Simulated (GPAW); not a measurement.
YbP in GPAW: convergence with density grid spacing (A)

Crystal: YbP.

```
Yb P
1.0
     0.00000    2.77575    2.77575
     2.77575    0.00000    2.77575
     2.77575    2.77575    0.00000
Yb P
1 1
Cartesian
  2.7757 2.7757 2.7757
  0.0000 0.0000 0.0000
```

```yaml
Program: GPAW 26.7.0
Task: convergence study
Functional: LDA
Potentials_or_basis: the program's PAW data sets (release 1.2.1) made for this functional
Cutoff: 800 eV
Basis: pw
Grid_spacing: 0.24 Å
k_mesh: 6 × 6 × 6
Occupations: fermi-dirac, width 0.05 eV
Spin: collinear spin, ferromagnetic start
Starting_moments: "[1.0, 0.0] μB"
```

These are the settings of the first run; the series varies density grid spacing (A), with any setting tied to it.

Hardware: 1 thread of Arm Neoverse V1, with other jobs on the host.

```csv
density grid spacing (A),"energy less the tightest run, at zero smearing (meV/atom)",SCF cycles,CPU time (s),peak memory (GiB)
0.24,0.70,21,57,0.19
0.2,0.11,21,51,0.2
0.17,0.00,21,80,0.21
0.15,0.00,21,100,0.23
0.13,0.00,21,100,0.27
0.11,0.00,21,180,0.31
0.09,0.00,21,360,0.44
```

Against the tightest run, the energy stays within 1 meV/atom from 0.24 on. The tightest run that finished is the yardstick and may itself not be fully converged.

Caveat, for the tightest run too: one-centre terms of the f shell are cut off. The state reached can hang on the start; a lower one may exist.
